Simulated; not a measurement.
# EuAl4 (I4/mmm): a series of runs

The runs below take EuAl4 through single point, with PBEsol.

All numbers are computed with an electronic-structure code; they aren't measurements. Logs are shortened: lines on timing, memory, paths and dates and some standing lists are left out, and cuts for length are marked.

### 1 The crystal as given

It takes space group I4/mmm (No. 139, tetragonal). The conventional cell has a = 4.336 Å, b = 4.336 Å, c = 11.192 Å, α = 90.00°, β = 90.00°, γ = 90.00°. Eu (site symmetry 4/mmm) is surrounded by 16 Al at 3.32 to 3.54 Å. Al (site symmetry 4mm) is surrounded by 5 Al at 2.56 to 2.65 Å. Around Al (site symmetry -4m2) lie 4 Al at 2.65 Å.

The cell is a database's computed one.

### 2 Single point, PBEsol

Input file input.yaml:

```yaml
crystal:
  lattice:
    - [-2.16793605, 2.16793605, 5.59596076]
    - [2.16793605, -2.16793605, 5.59596076]
    - [2.16793605, 2.16793605, -5.59596076]
  atoms:
    - { symbol: Eu, position: [0.0, 0.0, 0.0] }
    - { symbol: Al, position: [0.38578186, 0.38578186, 0.0] }
    - { symbol: Al, position: [0.61421814, 0.61421814, 0.0] }
    - { symbol: Al, position: [0.25, 0.75, 0.5] }
    - { symbol: Al, position: [0.75, 0.25, 0.5] }
hamiltonian:
  xc: pbesol
  pseudopotentials: { kind: paw }
kpoints:
  mp_grid: { grid: [9, 9, 9] }
scf:
  occupations: { method: fermi_dirac, width: 0.05 }
output:
  forces: true
  stress: true
  eigenvalues: true
```

Potentials or basis: built-in PAW.

Launch:

```
$ dft run input.yaml --threads 2 --pin off --max-ram 5632MiB --backend cpu --events-out ev --progress --plain --runs-dir out
```

Standard output:

```text
Warning: RAYON_NUM_THREADS=2 ignored (pool sized by the plan → 2); use --threads N
basis.fft_grid_basis auto: the FFT boxes are laid along the combinations [[1, 0, 1], [0, 1, 1], [0, 0, 1]] of the cell's own vectors, 4.336, 4.336 and 6.381 Å long. The dense box has 30×30×45 points. Along the cell's own vectors, as sized, it would have 45×45×45, 2.25 times as many. Of the 16 symmetry operations that the crystal satisfies within crystal.symmetry.tolerance (time reversal apart; of a slab, those that keep its plane) the dense box along the cell's own vectors carries 16, and the one as laid loses 12 of those. basis.fft_grid_basis: typed keeps the cell's own vectors: state it where this run's energies or levels are differenced outside the engine with another run's, or held beside a run that keeps those vectors.
band count auto-derived: 22 (N_el = 29.0; filled up to band 15; 20 by the electrons, moments and atoms)
Engine: dft, aarch64-unknown-linux-gnu
Pseudopotentials: kind: paw
Pseudopotential: Eu, paw, valence charge 17, recommended cutoff 420 eV (normal), Eu.paw
Pseudopotential: Al, paw, valence charge 3, recommended cutoff 420 eV (normal), Al.paw
Functional definition: PBEsol
  exchange = pbesol_x
  correlation = pbesol_c
Crystal: 5 atoms, lattice volume = 105.203 Å³
Basis set: ecut = 420 eV, 2059 PW (Γ), FFT grids on a1+a3, a2+a3, a3, exchange–correlation on 60×60×90 points (8 copies of the dense FFT grid, shifted against one another)
Bands: 22, of which v1, the nominal top of the filled ones, is band 15 counted from 1 (14 counted from 0)
Symmetry: 16 space group operations
Space group: I4/mmm (ITA 139), of the structure as read, at distance tolerance 4.7e-5 Å
k-points: 75 of 729
Non-local potential: Eu, projectors of the file, l = 0: 3, l = 1: 2, l = 2: 2, l = 3: 3
Non-local potential: Al, projectors of the file, l = 0: 2, l = 1: 2, l = 2: 1
PAW form: soft (Blöchl's): semilocal exchange-correlation on the pseudo side does not see the compensation charge
PAW frozen core: Eu, regenerated for the run's functional, and the local potential with it (the file was generated under x = pbe(κ = 0.804, μ = 0.2195149727645171), c = pbe(β = 0.06672455060314922))
PAW frozen core: Al, regenerated for the run's functional, and the local potential with it (the file was generated under x = pbe(κ = 0.804, μ = 0.2195149727645171), c = pbe(β = 0.06672455060314922))
PAW one-centre angular grid: Eu, 590 points (default); XC on 64 Gauss nodes
PAW one-centre angular grid: Al, 110 points (default); XC on 64 Gauss nodes
Initial density: superposition of atomic densities (neutral atoms: chi_scale 0, normalization atom), corrected by the library's trained network
Initial wavefunctions: pseudopotential atomic-orbital guess
Functional: x = pbesol(κ = 0.804, μ = 0.12345679012345678), c = pbesol(β = 0.046)
SCF iter   1: F=—  HF=-10757.201526 eV  |F-HF|=—  |Δ(HF+E_count)|=         —  Δρ=2.82e-2  dr2=1.03e0  ethr=1.77e-3  ⟨swp⟩=6.6  Hψ=9232  notcnv=0
preconditioner: auto → Kerker (q_TF=auto, 2.201 Å⁻¹)  [metal: Δε(μ)=0.000 eV  Ē_g=3.442 eV  σ=0.050 eV  W_gap=0.00  n_scr=14 (ndim 8)  ℏωp=16.6 eV  f_vac=0.000  D(μ)=50.49/eV (n_scr^D=1452)]
SCF iter   2: F=—  HF=-10757.189229 eV  |F-HF|=—  |Δ(HF+E_count)|=   1.23e-2  Δρ=2.18e-2  dr2=2.97e-1  ethr=1.77e-3  ⟨swp⟩=1.0  Hψ=2254  notcnv=0
SCF iter   3: F=—  HF=-10757.295160 eV  |F-HF|=—  |Δ(HF+E_count)|=   1.06e-1  Δρ=6.26e-2  dr2=1.39e0  ethr=1.02e-3  ⟨swp⟩=1.4  Hψ=1687  notcnv=0  recentre
SCF iter   4: F=—  HF=-10757.174712 eV  |F-HF|=—  |Δ(HF+E_count)|=   1.20e-1  Δρ=5.37e-3  dr2=4.81e-2  ethr=1.02e-3  ⟨swp⟩=1.2  Hψ=1672  notcnv=0
SCF iter   5: F=—  HF=-10757.172541 eV  |F-HF|=—  |Δ(HF+E_count)|=   2.17e-3  Δρ=2.99e-3  dr2=3.79e-3  ethr=1.66e-4  ⟨swp⟩=1.0  Hψ=1908  notcnv=0
SCF iter   6: F=—  HF=-10757.172324 eV  |F-HF|=—  |Δ(HF+E_count)|=   2.17e-4  Δρ=3.44e-3  dr2=4.35e-3  ethr=1.31e-5  ⟨swp⟩=2.5  Hψ=2643  notcnv=0
SCF iter   7: F=—  HF=-10757.171979 eV  |F-HF|=—  |Δ(HF+E_count)|=   3.45e-4  Δρ=2.97e-4  dr2=6.26e-5  ethr=1.31e-5  ⟨swp⟩=1.0  Hψ=1650  notcnv=0
SCF iter   8: F=—  HF=-10757.171958 eV  |F-HF|=—  |Δ(HF+E_count)|=   2.07e-5  Δρ=3.39e-4  dr2=3.53e-5  ethr=2.16e-7  ⟨swp⟩=1.0  Hψ=1658  notcnv=0
SCF iter   9: F=—  HF=-10757.171946 eV  |F-HF|=—  |Δ(HF+E_count)|=   1.20e-5  Δρ=2.46e-4  dr2=2.02e-5  ethr=1.22e-7  ⟨swp⟩=1.0  Hψ=1651  notcnv=0
SCF iter  10: F=—  HF=-10757.171945 eV  |F-HF|=—  |Δ(HF+E_count)|=   1.35e-6  Δρ=5.27e-5  dr2=1.42e-6  ethr=6.96e-8  ⟨swp⟩=1.0  Hψ=1650  notcnv=0
SCF iter  11: F=—  HF=-10757.171945 eV  |F-HF|=—  |Δ(HF+E_count)|=   5.26e-8  Δρ=2.25e-5  dr2=1.78e-7  ethr=4.90e-9  ⟨swp⟩=1.0  Hψ=1650  notcnv=0
SCF iter  12: F=-10757.171945 eV  HF=-10757.171945 eV  |F-HF|=6.96e-9  |Δ(HF+E_count)|=   1.68e-8  Δρ=3.03e-6  dr2=2.28e-9  ethr=3.45e-10  ⟨swp⟩=4.7  Hψ=5871  notcnv=0
SCF 1 converged in 12 iterations: F = -10757.171945 eV  dr2 = 2.28e-9
SCF converged after 12 iterations
Free energy (F): -10757.171945 eV
Harris-Foulkes:  -10757.171945 eV  (|F-HF|=6.96e-9)
Internal energy: -10756.811774 eV  (E = F + TS)
E sigma→0 (E₀):  -10756.991859 eV
Entropy (-TS):   -0.360171 eV (-72.034 meV/atom)
Fermi energy:    8.374093 eV
--- Per-component energies (eV) ---
  E_band       = -12.143425
  E_kinetic    = 450.660343
  E_local      = -2443.417838  (includes V_loc(G=0)·N_el)
  E_nonlocal   = 495.793063
  E_hartree    = 1011.075494
  E_xc         = -336.256983
  E_vxc        = -322.348649  (∫ρ·V_xc dr)
  E_paw        = -8089.719634  (= ΣΔE_a)
  E_vpaw       = -214.981616  (= ΣTr[D̂ρ^β])
  E_aug_tail   = -0.000010  (compensation charges beyond the density's cutoff)
  E_ewald      = -1845.609596
  E_core_change = 0.663387  (= ΣΔE_core)
  E_smearing   = -0.360171  (= −TS)
  E_closure    = 0.000000  (closes the sum)
  Σ components = -10757.171945   (vs F -10757.171945, Δ=0.00e0)
--- Forces (eV/Å), atoms counted from 1 ---
  atom   1  Eu    -0.00000000     0.00000000     0.00000000
  atom   2  Al    -0.00000000     0.00000000     0.31976355
  atom   3  Al     0.00000000     0.00000000    -0.31976355
  atom   4  Al     0.00000000    -0.00000000     0.00000000
  atom   5  Al    -0.00000000    -0.00000000     0.00000000
  max |Σ_I F_I| component: 1.11e-16 eV/Å
--- Stress (GPa, compression-positive) ---
       -4.434721       0.000000       0.000000
        0.000000      -4.434721       0.000000
       -0.000000      -0.000000      -3.466637
  P = ⅓ Tr σ = -4.1120 GPa (-41.120 kbar)
--- Band table (eV; the first three rows and the last of 75) ---
  k-point 0: bands = ["-32.4496", "-11.3801", "-11.2993", "-11.2993", "-1.1268", "3.7235", "3.8194", "6.1009", "6.1009", "7.1388", "7.7125", "8.1303", "8.1303", "8.3789", "8.3842", "8.3842", "8.3901", "8.6037", "8.9911", "9.3054", "9.3054", "10.9922"]
  k-point 1: bands = ["-32.4489", "-11.3772", "-11.3121", "-11.3099", "-0.9230", "3.6436", "3.9881", "5.0977", "5.9607", "7.2218", "7.6739", "8.1176", "8.2824", "8.3799", "8.3820", "8.3828", "8.3998", "8.6434", "8.9698", "9.4855", "9.9394", "11.0692"]
  k-point 2: bands = ["-32.4472", "-11.3699", "-11.3418", "-11.3364", "-0.3336", "3.4467", "4.0256", "4.2552", "5.8326", "6.6000", "6.6651", "8.3384", "8.3465", "8.3600", "8.3697", "8.3722", "8.4131", "8.4474", "9.7236", "10.5410", "10.8023", "11.0316"]
  k-point 74: bands = ["-32.4492", "-11.3868", "-11.3128", "-11.2985", "-0.3961", "1.2828", "5.0828", "6.2463", "6.9814", "7.5555", "8.1115", "8.2499", "8.2954", "8.3251", "8.3614", "8.3780", "8.4839", "8.6881", "8.7679", "9.2442", "10.5107", "10.5278"]
```

Run time: 5.2 s. Hardware: 2 threads of Arm Neoverse V2, shared host; peak memory 0.45 GiB.

Results:

```yaml
Free_energy: -10757.1719 eV
Pressure: -4.1 GPa
Largest_force: 0.320 eV/Å
Band_gap_on_the_k_mesh: none (metal or under the smearing width)
```

Forces on the atoms (eV/Å):
```
Eu   0.000  0.000  0.000
Al   0.000  0.000  0.320
Al   0.000  0.000 -0.320
Al   0.000  0.000  0.000
Al   0.000  0.000  0.000
```

Caveat: without U or exact exchange the f levels are misplaced, which can close gaps and shift moments and volumes; the PAW data sets come from PBE, with cores solved anew for the run's functional, which leaves a small shift of forces and pressure. Spin polarisation is off, so any magnetic state and its effect on volume and gap are missing.

### 3 Single point, PBEsol, collinear spin, ferromagnetic start

Changes to input.yaml since step 2:

```diff
@@ -6,3 +6,3 @@
   atoms:
-    - { symbol: Eu, position: [0.0, 0.0, 0.0] }
+    - { symbol: Eu, position: [0.0, 0.0, 0.0], spin: 7.0 }
     - { symbol: Al, position: [0.38578186, 0.38578186, 0.0] }
@@ -14,2 +14,4 @@
   pseudopotentials: { kind: paw }
+magnetization:
+  spin_polarized: true
 kpoints:
```

Potentials or basis: built-in PAW.

Launch:

```
$ dft run input.yaml --threads 2 --pin off --max-ram 5632MiB --backend cpu --events-out ev --progress --plain --runs-dir out
```

It took 15 s on 2 threads of Arm Neoverse V2, shared host; peak memory 0.58 GiB.

Results (log left out):

| Property | Result |
| --- | --- |
| Free energy | -10764.0287 eV |
| Pressure | -1.6 GPa |
| Largest force | 0.149 eV/Å |
| Band gap on the k mesh | none (metal or under the smearing width) |
| Net moment | 6.95 μB per cell |
| Absolute moment | 7.12 μB per cell |
| Site moments | Eu +6.76; Al -0.01 μB |

Forces in eV/Å, atoms in the order of the input:
```
Eu   0.000  0.000  0.000
Al   0.000  0.000  0.149
Al   0.000  0.000 -0.149
Al   0.000  0.000  0.000
Al   0.000  0.000  0.000
```

Levels at points of the mesh, in eV from the Fermi level:
Spin up:
| k point | band 15 | band 16 | band 17 | band 18 | band 19 | band 20 | band 21 | band 22 |
| --- | --- | --- | --- | --- | --- | --- | --- | --- |
| (0.00, 0.00, 0.00) | -0.47 | -0.47 | -0.47 | -0.20 | 0.46 | 0.70 | 0.70 | 2.38 |
Spin down:
| k point | band 9 | band 10 | band 11 | band 12 | band 13 | band 14 |
| --- | --- | --- | --- | --- | --- | --- |
| (0.00, 0.00, 0.00) | -2.32 | -1.22 | -0.50 | 0.50 | 0.50 | 0.61 |

Caveat: spin-orbit coupling is left out, which moves the levels of the heavy elements; without U or exact exchange the f levels are misplaced, which can close gaps and shift moments and volumes; the PAW data sets come from PBE, with cores solved anew for the run's functional, which leaves a small shift of forces and pressure. The state reached can hang on the start; a lower one may exist.

### 4 Single point, PBEsol, collinear spin, random start

Changes to input.yaml since step 3:

```diff
@@ -6,3 +6,3 @@
   atoms:
-    - { symbol: Eu, position: [0.0, 0.0, 0.0], spin: 7.0 }
+    - { symbol: Eu, position: [0.0, 0.0, 0.0], spin: -3.77 }
     - { symbol: Al, position: [0.38578186, 0.38578186, 0.0] }
```

Launch:

```
$ dft run input.yaml --threads 2 --pin off --max-ram 5632MiB --backend cpu --events-out ev --progress --plain --runs-dir out
```

It took 15 s on 2 threads of Arm Neoverse V2, shared host; peak memory 0.58 GiB.

The run converged. Its results:

```yaml
Free_energy: -10764.0287 eV
Pressure: -1.6 GPa
Largest_force: 0.149 eV/Å
Band_gap_on_the_k_mesh: none (metal or under the smearing width)
Net_moment: -6.95 μB per cell
Absolute_moment: 7.12 μB per cell
Site_moments: Eu -6.76; Al +0.01 μB
```

Forces in eV/Å, atoms in the order of the input:
```
Eu   0.000  0.000  0.000
Al   0.000  0.000  0.149
Al   0.000  0.000 -0.149
Al   0.000  0.000  0.000
Al   0.000  0.000  0.000
```

Levels at points of the mesh, in eV from the Fermi level:
Spin up:
```tsv
k point	band 9	band 10	band 11	band 12	band 13	band 14
(0.00, 0.00, 0.00)	-2.32	-1.22	-0.50	0.50	0.50	0.61
```
Spin down:
| k point | band 14 | band 15 | band 16 | band 17 | band 18 | band 19 | band 20 | band 21 | band 22 |
| --- | --- | --- | --- | --- | --- | --- | --- | --- | --- |
| (0.00, 0.00, 0.00) | -0.47 | -0.47 | -0.47 | -0.47 | -0.20 | 0.46 | 0.70 | 0.70 | 2.38 |

Caveat: spin-orbit coupling is left out, which moves the levels of the heavy elements; without U or exact exchange the f levels are misplaced, which can close gaps and shift moments and volumes; the PAW data sets come from PBE, with cores solved anew for the run's functional, which leaves a small shift of forces and pressure. The state reached can hang on the start; a lower one may exist.

### 5 Single point, PBEsol, collinear spin, ferromagnetic start

Changes to input.yaml since step 4:

```diff
@@ -6,3 +6,3 @@
   atoms:
-    - { symbol: Eu, position: [0.0, 0.0, 0.0], spin: -3.77 }
+    - { symbol: Eu, position: [0.0, 0.0, 0.0], spin: 8.5 }
     - { symbol: Al, position: [0.38578186, 0.38578186, 0.0] }
```

Potentials or basis: built-in PAW.

Launch:

```
$ dft run input.yaml --threads 2 --pin off --max-ram 5632MiB --backend cpu --events-out ev --progress --plain --runs-dir out
```

Standard output:

```text
Warning: where an SCF of this run starts from atoms to list the orders of its open shells, Eu (site 0, from 0) starts with 6.32 μB on its 4f shell and 0.68 μB on its 5d shell, in the place of the 8.50 μB that the deck gives it: its open shells can hold no more by Hund's first rule. To start from spheres of the given moment, type scf.initial_density.shell_occupations: []
Warning: RAYON_NUM_THREADS=2 ignored (pool sized by the plan → 2); use --threads N
basis.fft_grid_basis auto: the FFT boxes are laid along the combinations [[1, 0, 1], [0, 1, 1], [0, 0, 1]] of the cell's own vectors, 4.336, 4.336 and 6.381 Å long. The dense box has 30×30×45 points. Along the cell's own vectors, as sized, it would have 45×45×45, 2.25 times as many. Of the 16 symmetry operations that the crystal satisfies within crystal.symmetry.tolerance (time reversal apart; of a slab, those that keep its plane) the dense box along the cell's own vectors carries 16, and the one as laid loses 12 of those. basis.fft_grid_basis: typed keeps the cell's own vectors: state it where this run's energies or levels are differenced outside the engine with another run's, or held beside a run that keeps those vectors.
Engine: dft, aarch64-unknown-linux-gnu
Pseudopotentials: kind: paw
Pseudopotential: Eu, paw, valence charge 17, recommended cutoff 420 eV (normal), Eu.paw
Pseudopotential: Al, paw, valence charge 3, recommended cutoff 420 eV (normal), Al.paw
Functional definition: PBEsol
  exchange = pbesol_x
  correlation = pbesol_c
Crystal: 5 atoms, lattice volume = 105.203 Å³
Basis set: ecut = 420 eV, 2059 PW (Γ), FFT grids on a1+a3, a2+a3, a3, exchange–correlation on 60×60×90 points (8 copies of the dense FFT grid, shifted against one another)
Bands: 24, of which v1, the nominal top of the filled ones, is band 15 counted from 1 (14 counted from 0)
[... 51 lines left out ...]
  E_paw        = -8103.202578  (= ΣΔE_a)
  E_vpaw       = -233.689825  (= ΣTr[D̂ρ^β])
  E_aug_tail   = -0.000010  (compensation charges beyond the density's cutoff)
  E_ewald      = -1845.609596
  E_core_change = 0.663387  (= ΣΔE_core)
  E_smearing   = -0.017270  (= −TS)
  E_closure    = -0.000000  (closes the sum)
  Σ components = -10764.028735   (vs F -10764.028735, Δ=0.00e0)
--- Forces (eV/Å), atoms counted from 1 ---
  atom   1  Eu    -0.00000000     0.00000000     0.00000000
  atom   2  Al     0.00000000    -0.00000000     0.14874630
  atom   3  Al    -0.00000000     0.00000000    -0.14874630
  atom   4  Al     0.00000000    -0.00000000     0.00000000
  atom   5  Al    -0.00000000    -0.00000000     0.00000000
  max |Σ_I F_I| component: 1.04e-17 eV/Å
--- Stress (GPa, compression-positive) ---
       -1.591549       0.000000       0.000000
        0.000000      -1.591549       0.000000
        0.000000       0.000000      -1.525935
  P = ⅓ Tr σ = -1.5697 GPa (-15.697 kbar)
--- Band table (eV; the first three rows and the last of 150) ---
  k-point 0 ↑: bands = ["-32.8966", "-11.6829", "-11.6075", "-11.6075", "-1.1562", "3.6957", "3.7310", "6.0793", "6.0793", "7.0620", "7.5764", "7.7992", "7.7992", "7.9892", "7.9892", "7.9910", "7.9946", "8.2631", "8.9220", "9.1649", "9.1649", "10.8379", "11.4973", "12.3769"]
  k-point 1 ↑: bands = ["-32.8960", "-11.6801", "-11.6198", "-11.6177", "-0.9520", "3.6209", "3.9013", "5.0770", "5.9286", "7.1043", "7.4935", "7.8219", "7.9056", "7.9854", "7.9882", "7.9913", "8.0043", "8.3420", "8.8471", "9.4212", "9.8191", "10.9403", "12.0567", "12.1882"]
  k-point 2 ↑: bands = ["-32.8943", "-11.6731", "-11.6486", "-11.6436", "-0.3619", "3.4339", "4.0069", "4.1766", "5.7840", "6.5094", "6.5641", "7.9465", "7.9662", "7.9669", "7.9724", "7.9852", "8.0152", "8.0515", "9.6329", "10.4565", "10.7760", "10.9214", "11.0838", "11.8785"]
  k-point 74 ↓: bands = ["-29.8741", "-9.4536", "-9.3665", "-9.3464", "-0.3589", "1.3356", "5.1285", "6.2955", "7.0900", "7.6415", "8.5872", "8.7513", "9.4335", "10.1093", "10.5907", "10.8834", "11.0433", "11.6630", "11.7960", "12.3482", "12.3630", "12.6721", "12.7004", "12.7041"]
```

Run time: 16 s. Hardware: 2 threads of Arm Neoverse V2, shared host; peak memory 0.59 GiB.

Results:

* Free energy: -10764.0287 eV
* Pressure: -1.6 GPa
* Largest force: 0.149 eV/Å
* Band gap on the k mesh: none (metal or under the smearing width)
* Net moment: 6.95 μB per cell
* Absolute moment: 7.12 μB per cell
* Site moments: Eu +6.76; Al -0.01 μB

Forces in eV/Å, atoms in the order of the input:
```
Eu   0.000  0.000  0.000
Al   0.000  0.000  0.149
Al   0.000  0.000 -0.149
Al   0.000  0.000  0.000
Al   0.000  0.000  0.000
```

Caveat: spin-orbit coupling is left out, which moves the levels of the heavy elements; without U or exact exchange the f levels are misplaced, which can close gaps and shift moments and volumes; the PAW data sets come from PBE, with cores solved anew for the run's functional, which leaves a small shift of forces and pressure.

### 6 The runs side by side

| spin | gap on the mesh (eV) | pressure (GPa) | moment (μB) | largest force (eV/Å) |
| --- | --- | --- | --- | --- |
| off | none | -4.1 | - | 0.32 |
| collinear, ferromagnetic start | none | -1.6 | 6.95 | 0.15 |
| collinear, random start | none | -1.6 | 6.95 | 0.15 |

Alike in all rows: task single point; level PBEsol; potentials or basis built-in PAW; cell as given; k mesh 9 × 9 × 9; cutoff (eV) 420; smearing fermi-dirac 0.05 eV.

Every run on the cell as given and a fine mesh finds a metal.

Caveats: without U or exact exchange the f levels are misplaced, which can close gaps and shift moments and volumes; the PAW data sets come from PBE, with cores solved anew for the run's functional, which leaves a small shift of forces and pressure; spin-orbit coupling is left out, which moves the levels of the heavy elements (some runs).

Absolute energies hang on the potentials; compare differences alone.
